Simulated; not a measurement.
## SnPt: strain energy, fitted

SnPt, P6_3/mmc, a = 4.124 Å, c = 5.439 Å. The structure is a COD entry; whether it is the stable form wasn't checked. The program: PBEsol, PAW, 420 eV, Γ-centred 12×12×10 mesh on 4 atoms, Gaussian smearing 0.10 eV; no spin polarisation. Series: biaxial strain in the a-b plane, c and atoms relaxed; x is the strain in per cent. y is the free energy over the unstrained cell, V0 = 20.029 Å³/atom.

```
x (%) y (meV/atom)
 -3.0         31.07
 -2.0         13.71
 -1.0             ?
  0.0          0.00
  1.0          3.33
  2.0         13.03
  3.0         28.69
```

Task: Fit y = c2 x² + c3 x³ to the other rows, turn c2 into a modulus, and predict the missing energy.

Result: Least squares on the rows shown. y = 3.3240 x² − 0.043916 x³. In eV per unit strain² c2 is 33.24; M is the biaxial modulus (E = M V0 ε²): 33.24 × 160.2 / (20.029) = 266 GPa. At x = -1.0 the fit asked for gives 3.37 meV/atom. The run gave 3.39 meV/atom, so the fit is 0.02 meV/atom too low, within the rms miss on the fitted rows (0.06 meV/atom).

Spin–orbit coupling is left out, which can shift energies with elements as heavy as these.

Wall-clock times with 4 atoms in the input, where recorded: PBEsol single point, 16 s; PBEsol cell relaxation (6 runs), 72 to 97 s each. They ran on one thread of Arm Neoverse V1. This isn't a like-for-like benchmark. The hosts were shared with other jobs. The program was a development build.
